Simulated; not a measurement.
Take a crystal in which Al has been replaced by Ga on all its sites, with the cell rescaled by a rough guess (in some cases also distorted within its space group) and nothing relaxed:

```
CELL_PARAMETERS angstrom
0.00000 3.03116 3.03116
3.03116 0.00000 3.03116
3.03116 3.03116 0.00000
ATOMIC_POSITIONS crystal
Ga 0.25000 0.25000 0.25000
Ga 0.75000 0.75000 0.75000
Au 0.00000 0.00000 0.00000
```

Computed with DFT PBE, scalar-relativistic, plane waves, PAW.

Plane waves to 420 eV, a k mesh through Γ of 12×12×12 on the computed 3-atom cell and Gaussian smearing (0.10 eV); no spin polarisation.

**Question.** Will this cell want to expand or contract, and how hard?

**Answer.** The pressure is 6.1 GPa (positive in compression), so the cell would expand.

**Question.** Is it a metal on this mesh?

**Answer.** Yes, a band crosses the Fermi level.

**Question.** What is its energy against the elements in their standard states?

**Answer.** -0.216 eV/atom at this unrelaxed geometry, with the elements in the same functional.

Spin-orbit coupling is left out, which matters for the bands of heavy elements.

Run times: 3 timed runs behind this took 5.2 to 28 s of wall time each, on one thread (processor not recorded). Among them: PBE single point, 9.5 s. The program was a development build.
